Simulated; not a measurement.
**GaAs: levels of theory**

The task, for GaAs: compare levels of theory; the runs are single point and GW levels.

Program: an electronic-structure code. Level of theory: DFT PBE, scalar-relativistic, plane waves, PAW, and further levels as typed in the inputs. These are calculated values, not measurements.

**What was measured.**

“Evidence of valence band perturbations in GaAsN/GaAs(001): A combined variable-angle spectroscopic ellipsometry and modulated photoreflectance investigation”, 2008, arxiv:0805.2212 reports, for a bulk crystal of GaAs at 300 K: band gap 1.418 ± 0.005 eV (direct).

How close the calculation comes is told below.

### 1 The structure to begin with

The structure is cubic, space group F-43m (No. 216). The conventional cell has a = 5.653 Å, b = 5.653 Å, c = 5.653 Å, α = 90.00°, β = 90.00°, γ = 90.00°. Ga (site symmetry -43m) is surrounded by 4 As at 2.45 Å. As (site symmetry -43m) has 4 Ga at 2.45 Å as nearest neighbours.

Coordinates:

```
CELL_PARAMETERS angstrom
0.00000 2.82650 2.82650
2.82650 0.00000 2.82650
2.82650 2.82650 0.00000
ATOMIC_POSITIONS crystal
Ga 0.00000 0.00000 0.00000
As 0.25000 0.25000 0.25000
```

### 2 Single point: GaAs, no spin

Contents of input.yaml:

```yaml
crystal:
  lattice:
    - [0.0, 2.8265, 2.8265]
    - [2.8265, 0.0, 2.8265]
    - [2.8265, 2.8265, 0.0]
  atoms:
    - { symbol: Ga, position: [0.0, 0.0, 0.0] }
    - { symbol: As, position: [0.25, 0.25, 0.25] }
scf:
  occupations: { method: fixed }
  n_extra_bands: 8
output:
  forces: true
  stress: true
  eigenvalues: true
  write_density: true
  write_potential: true
  elf: true
  volumetric_format: npy
kpoints:
  mp_grid: { grid: [8, 8, 8] }
hamiltonian:
  xc: pbe
```

The run is started by

```console
$ dft run input.yaml --threads 4 --pin off --max-ram 11264MiB --backend cpu --events-out ev --progress --plain --runs-dir out
```

Log, cut to the lines that bear on the results:

```text
Warning: RAYON_NUM_THREADS=4 ignored (pool sized by the plan → 4); use --threads N
scf.n_extra_bands = 8 over 14 filled bands (N_el = 28.0): the run solves 22 bands
[...]
Pseudopotentials: kind: paw
Pseudopotential: Ga, paw, valence charge 13, recommended cutoff 420 eV (normal), Ga.paw
Pseudopotential: As, paw, valence charge 15, recommended cutoff 420 eV (normal), As.paw
Functional definition: PBE
[...]
Crystal: 2 atoms, lattice volume = 45.162 Å³
Basis set: ecut = 420 eV, 893 PW (Γ), exchange–correlation on 54×54×54 points (8 copies of the dense FFT grid, shifted against one another)
Bands: 22, of which v1, the nominal top of the filled ones, is band 14 counted from 1 (13 counted from 0)
Symmetry: 24 space group operations
Space group: F-43m (ITA 216), of the structure as read, at distance tolerance 3.6e-5 Å
k-points: 29 of 512 (time reversal used)
[...]
SCF iter   1: F=—  HF=-8639.834712 eV  |F-HF|=—  |Δ(HF+E_count)|=         —  Δρ=1.76e-3  dr2=2.37e-3  ethr=1.77e-3  ⟨swp⟩=4.7  Hψ=2546  notcnv=0  defer=162
[...]
SCF iter   6: F=-8639.833709 eV  HF=-8639.833709 eV  |F-HF|=7.58e-9  |Δ(HF+E_count)|=   4.88e-7  Δρ=3.35e-6  dr2=7.28e-9  ethr=3.57e-10  ⟨swp⟩=12.8  Hψ=4789  notcnv=0
[...]
SCF converged after 6 iterations
Free energy (F): -8639.833709 eV
[...]
E sigma→0 (E₀):  -8639.833709 eV
Fermi energy:    8.189151 eV
[...]
--- Forces (eV/Å), atoms counted from 1 ---
  atom   1  Ga     0.00000000    -0.00000000    -0.00000000
  atom   2  As    -0.00000000    -0.00000000    -0.00000000
[...]
--- Stress (GPa, compression-positive) ---
        3.297715       0.000000      -0.000000
        0.000000       3.297715       0.000000
       -0.000000       0.000000       3.297715
  P = ⅓ Tr σ = 3.2977 GPa (32.977 kbar)
--- Band table (eV; the first three rows and the last of 29) ---
  k-point 0: bands = ["-26.9459", "-26.9459", "-26.9459", "-26.9361", "-26.9361", "-6.5944", "-6.5944", "-6.5944", "-6.5154", "-6.5154", "-4.5411", "8.1892", "8.1892", "8.1892", "8.7075", "11.9285", "11.9285", "11.9285", "15.7862", "18.3514", "18.3514", "19.7505"]
[...]
```

It took 0.81 s on 4 threads of Intel Xeon 6975P-C (Granite Rapids), shared host; peak memory 0.38 GiB.

The maps below are laid out on this run's own conventional cell (a, b, c = 5.653, 5.653, 5.653 Å).

Density in a lattice plane of the grid's cell (edges 5.65 and 5.65 Å, at 0.000 of the third edge), which holds Ga.

Values in e/Å³, 12 rows by 12 columns:
```
 7.01  1.57  0.32  0.13  0.06  0.03  0.02  0.03  0.06  0.13  0.32  1.55
 0.42  0.32  0.21  0.15  0.10  0.06  0.05  0.06  0.10  0.15  0.22  0.32
 0.12  0.13  0.15  0.16  0.15  0.13  0.12  0.13  0.15  0.14  0.15  0.13
 0.05  0.06  0.10  0.15  0.21  0.32  0.42  0.32  0.22  0.15  0.10  0.06
 0.02  0.03  0.06  0.13  0.32  1.57  7.01  1.55  0.32  0.13  0.06  0.03
 0.02  0.02  0.05  0.12  0.42  7.01 52.28  7.01  0.42  0.12  0.05  0.02
 0.02  0.03  0.06  0.13  0.32  1.55  7.01  1.57  0.32  0.13  0.06  0.03
 0.05  0.06  0.10  0.15  0.22  0.32  0.42  0.32  0.21  0.15  0.10  0.06
 0.12  0.13  0.15  0.14  0.15  0.13  0.12  0.13  0.15  0.16  0.15  0.13
 0.42  0.32  0.22  0.15  0.10  0.06  0.05  0.06  0.10  0.15  0.21  0.32
 7.01  1.55  0.32  0.13  0.06  0.03  0.02  0.03  0.06  0.13  0.32  1.57
52.28  7.01  0.42  0.12  0.05  0.02  0.02  0.02  0.05  0.12  0.42  7.01
```
Columns run along the first of these edges and rows up along the second, over one cell in 12 and 12 even steps from the bottom left corner. Atoms in the plane (fractional): Ga at (0.00, 0.00), Ga at (0.50, 0.50).

ELF in the same plane.

Ten even steps from '0' (0.01) to '9' (0.52):
```
002455531000000013555420
224567653100000135676542
445689875321012357898654
556899987542224578999865
456799999765456799999765
224578999865556899987542
012357898654445689875321
000135676542224567653100
000013555420002455531000
000012454310901345421000
000013555420002455531000
000135676542224567653100
012357898654445689875321
224578999865556899987542
456799999765456799999765
556899987542224578999865
445689875321012357898654
224567653100000135676542
002455531000000013555420
901345421000000012454310
```
Columns run along the first of these edges and rows up along the second, over one cell in 24 and 20 even steps from the bottom left corner. Atoms in the plane (fractional): Ga at (0.00, 0.00), Ga at (0.50, 0.50).

Both are smooth fields of the valence electrons: close to the nuclei they are not physical.

Maxima of ELF outside the ion cores: 0.78 on the As–Ga line, 1.0 Å from As.

### 3 Single point: LDA

It takes the final geometry of step 2.

input.yaml, as its differences from that of step 2:

```diff
@@ -12,9 +12,3 @@
 output:
-  forces: true
-  stress: true
   eigenvalues: true
-  write_density: true
-  write_potential: true
-  elf: true
-  volumetric_format: npy
 kpoints:
@@ -22,2 +16,2 @@
 hamiltonian:
-  xc: pbe
+  xc: lda
```

The run is started by

```console
$ dft run input.yaml --threads 4 --pin off --max-ram 11264MiB --backend cpu --events-out ev --progress --plain --runs-dir out
```

Log, cut to the lines that bear on the results:

```text
Warning: RAYON_NUM_THREADS=4 ignored (pool sized by the plan → 4); use --threads N
scf.n_extra_bands = 8 over 14 filled bands (N_el = 28.0): the run solves 22 bands
[...]
[... 3 set-up lines as earlier in the session ...]
Functional definition: SPW92
[...]
Crystal: 2 atoms, lattice volume = 45.162 Å³
Basis set: ecut = 420 eV, 893 PW (Γ)
Bands: 22, of which v1, the nominal top of the filled ones, is band 14 counted from 1 (13 counted from 0)
[... 2 set-up lines as earlier in the session ...]
k-points: 29 of 512 (time reversal used)
[...]
SCF iter   1: F=—  HF=-8481.288093 eV  |F-HF|=—  |Δ(HF+E_count)|=         —  Δρ=5.04e-3  dr2=7.65e-3  ethr=1.77e-3  ⟨swp⟩=4.7  Hψ=2551  notcnv=0  defer=161
[...]
SCF iter   6: F=-8481.285084 eV  HF=-8481.285084 eV  |F-HF|=2.47e-9  |Δ(HF+E_count)|=   1.55e-8  Δρ=3.55e-6  dr2=2.94e-9  ethr=3.16e-10  ⟨swp⟩=6.0  Hψ=3168  notcnv=0
[...]
SCF converged after 6 iterations
Free energy (F): -8481.285084 eV
[...]
E sigma→0 (E₀):  -8481.285084 eV
Fermi energy:    7.876658 eV
[...]
--- Band table (eV; the first three rows and the last of 29) ---
  k-point 0: bands = ["-27.4165", "-27.4165", "-27.4165", "-27.4065", "-27.4065", "-7.0254", "-7.0254", "-7.0254", "-6.9473", "-6.9473", "-4.9091", "7.8767", "7.8767", "7.8767", "8.1629", "11.5625", "11.5625", "11.5625", "15.2221", "18.0924", "18.0924", "19.3216"]
[...]
```

Wall time 0.61 s (4 threads of Intel Xeon 6975P-C (Granite Rapids), shared host); peak memory 0.35 GiB.

### 4 Single point: r2SCAN

It takes the final geometry of step 2.

input.yaml, as its differences from that of step 3:

```diff
@@ -16,2 +16,2 @@
 hamiltonian:
-  xc: lda
+  xc: r2scan
```

The run is started by

```console
$ dft run input.yaml --threads 4 --pin off --max-ram 11264MiB --backend cpu --events-out ev --progress --plain --runs-dir out
```

Log, cut to the lines that bear on the results:

```text
Warning: RAYON_NUM_THREADS=4 ignored (pool sized by the plan → 4); use --threads N
scf.n_extra_bands = 8 over 14 filled bands (N_el = 28.0): the run solves 22 bands
[...]
[... 1 set-up line as earlier in the session ...]
Pseudopotential: Ga, paw, valence charge 13, recommended cutoff 500 eV (meta_gga), Ga.paw
Pseudopotential: As, paw, valence charge 15, recommended cutoff 500 eV (meta_gga), As.paw
Functional definition: r2SCAN
[...]
Crystal: 2 atoms, lattice volume = 45.162 Å³
Basis set: ecut = 500 eV, 1139 PW (Γ), exchange–correlation on 120×120×120 points (64 copies of the dense FFT grid, shifted against one another)
Bands: 22, of which v1, the nominal top of the filled ones, is band 14 counted from 1 (13 counted from 0)
[... 2 set-up lines as earlier in the session ...]
k-points: 29 of 512 (time reversal used)
[...]
SCF iter   1: F=—  HF=-8655.744418 eV  |F-HF|=—  |Δ(HF+E_count)|=         —  Δρ=7.98e-3  dr2=1.08e-2  dr2_τ=4.44e-3  ethr=1.77e-3  ⟨swp⟩=4.4  Hψ=2543  notcnv=0  defer=163
[...]
SCF iter   7: F=-8655.753894 eV  HF=-8655.753894 eV  |F-HF|=2.71e-9  |Δ(HF+E_count)|=   8.41e-9  Δρ=3.44e-6  dr2=6.98e-9  dr2_τ=5.01e-11  ethr=3.57e-10  ⟨swp⟩=7.6  Hψ=2826  notcnv=0
[...]
SCF converged after 7 iterations
Free energy (F): -8655.753894 eV
[...]
E sigma→0 (E₀):  -8655.753894 eV
Fermi energy:    7.943096 eV
[...]
--- Band table (eV; the first three rows and the last of 29) ---
  k-point 0: bands = ["-27.8454", "-27.8454", "-27.8454", "-27.8328", "-27.8328", "-7.2882", "-7.2882", "-7.2882", "-7.1990", "-7.1990", "-5.2679", "7.9431", "7.9431", "7.9431", "8.9618", "11.9929", "11.9929", "11.9929", "16.2048", "18.6186", "18.6186", "20.2629"]
[...]
```

It took 1.2 s on 4 threads of Intel Xeon 6975P-C (Granite Rapids), shared host; peak memory 0.46 GiB.

### 5 Single point: PBE with spin-orbit coupling

It takes the final geometry of step 2.

input.yaml, as its differences from that of step 4:

```diff
@@ -13,2 +13,6 @@
   eigenvalues: true
+  write_density: true
+  write_potential: true
+  elf: true
+  volumetric_format: npy
 kpoints:
@@ -16,2 +20,6 @@
 hamiltonian:
-  xc: r2scan
+  xc: pbe
+  pseudopotentials: { kind: paw_fr }
+magnetization:
+  noncollinear: true
+  spin_orbit: true
```

The run is started by

```console
$ dft run input.yaml --threads 4 --pin off --max-ram 11264MiB --backend cpu --events-out ev --progress --plain --runs-dir out
```

Log, cut to the lines that bear on the results:

```text
[...]
SCF converged after 7 iterations
Magnetization: |M| = 0.0000 μB,  M = (+0.0000, +0.0000, +0.0000) μB
Absolute magnetization: 0.0000 μB (∫|m|)
  site 0: m = (+0.0000, +0.0000, +0.0000) μB, |m| = 0.0000 μB  (R = 1.01 Å)
  site 1: m = (+0.0000, +0.0000, +0.0000) μB, |m| = 0.0000 μB  (R = 1.01 Å)
Free energy (F): -8640.041436 eV
[...]
E sigma→0 (E₀):  -8640.041436 eV
Fermi energy:    8.298573 eV
[...]
--- Band table (eV; the first three rows and the last of 29) ---
[...]
```

It took 2.4 s on 4 threads of Intel Xeon 6975P-C (Granite Rapids), shared host; peak memory 0.56 GiB.

Axes a, b and c in the maps are those of this run's conventional cell (a, b, c = 5.653, 5.653, 5.653 Å).

Density in a lattice plane of the grid's cell (edges 5.65 and 5.65 Å, at 0.000 of the third edge), which holds Ga.

Values in e/Å³, 12 rows by 12 columns:
```
 7.01  1.57  0.32  0.13  0.06  0.03  0.02  0.03  0.06  0.13  0.32  1.55
 0.42  0.32  0.21  0.15  0.10  0.06  0.05  0.06  0.10  0.15  0.22  0.32
 0.12  0.13  0.15  0.16  0.15  0.13  0.12  0.13  0.15  0.14  0.15  0.13
 0.05  0.06  0.10  0.15  0.21  0.32  0.42  0.32  0.22  0.15  0.10  0.06
 0.02  0.03  0.06  0.13  0.32  1.57  7.01  1.55  0.32  0.13  0.06  0.03
 0.02  0.02  0.05  0.12  0.42  7.01 52.28  7.01  0.42  0.12  0.05  0.02
 0.02  0.03  0.06  0.13  0.32  1.55  7.01  1.57  0.32  0.13  0.06  0.03
 0.05  0.06  0.10  0.15  0.22  0.32  0.42  0.32  0.21  0.15  0.10  0.06
 0.12  0.13  0.15  0.14  0.15  0.13  0.12  0.13  0.15  0.16  0.15  0.13
 0.42  0.32  0.22  0.15  0.10  0.06  0.05  0.06  0.10  0.15  0.21  0.32
 7.01  1.55  0.32  0.13  0.06  0.03  0.02  0.03  0.06  0.13  0.32  1.57
52.28  7.01  0.42  0.12  0.05  0.02  0.02  0.02  0.05  0.12  0.42  7.01
```
Columns run along the first of these edges and rows up along the second, over one cell in 12 and 12 even steps from the bottom left corner. Atoms in the plane (fractional): Ga at (0.00, 0.00), Ga at (0.50, 0.50).

ELF in the same plane.

Ten even steps from ' ' (0.01) to '@' (0.52):
```
    ::==++++++--..              ..--++++++==::  
::::==++**##**++--..          ..--++**##**++==::
====++**%%@@%%##++--::..  ..::--++##%%@@%%**++==
++++**%%@@@@@@%%##++==::::::==++##%%@@@@@@%%**++
==++**##@@@@@@@@@@##**++==++**##@@@@@@@@@@##**++
::::==++##%%@@@@@@%%**++++++**%%@@@@@@%%##++==::
  ..::--++##%%@@%%**++======++**%%@@%%##++--::..
      ..--++**##**++==::::::==++**##**++--..    
        ..--++++++==::      ::==++++++--..      
        ..::==++==--..  @@  ..--==++==::..      
        ..--++++++==::      ::==++++++--..      
      ..--++**##**++==::::::==++**##**++--..    
  ..::--++##%%@@%%**++======++**%%@@%%##++--::..
::::==++##%%@@@@@@%%**++++++**%%@@@@@@%%##++==::
==++**##@@@@@@@@@@##**++==++**##@@@@@@@@@@##**++
++++**%%@@@@@@%%##++==::::::==++##%%@@@@@@%%**++
====++**%%@@%%##++--::..  ..::--++##%%@@%%**++==
::::==++**##**++--..          ..--++**##**++==::
    ::==++++++--..              ..--++++++==::  
@@  ..--==++==::..              ..::==++==--..  
```
Columns run along the first of these edges and rows up along the second, over one cell in 24 and 20 even steps from the bottom left corner. Atoms in the plane (fractional): Ga at (0.00, 0.00), Ga at (0.50, 0.50).

Both are smooth fields of the valence electrons: close to the nuclei they are not physical.

The highest ELF values outside the cores: 0.78 on the As–Ga line, 1.0 Å from As.

[end of part 1 of 2]
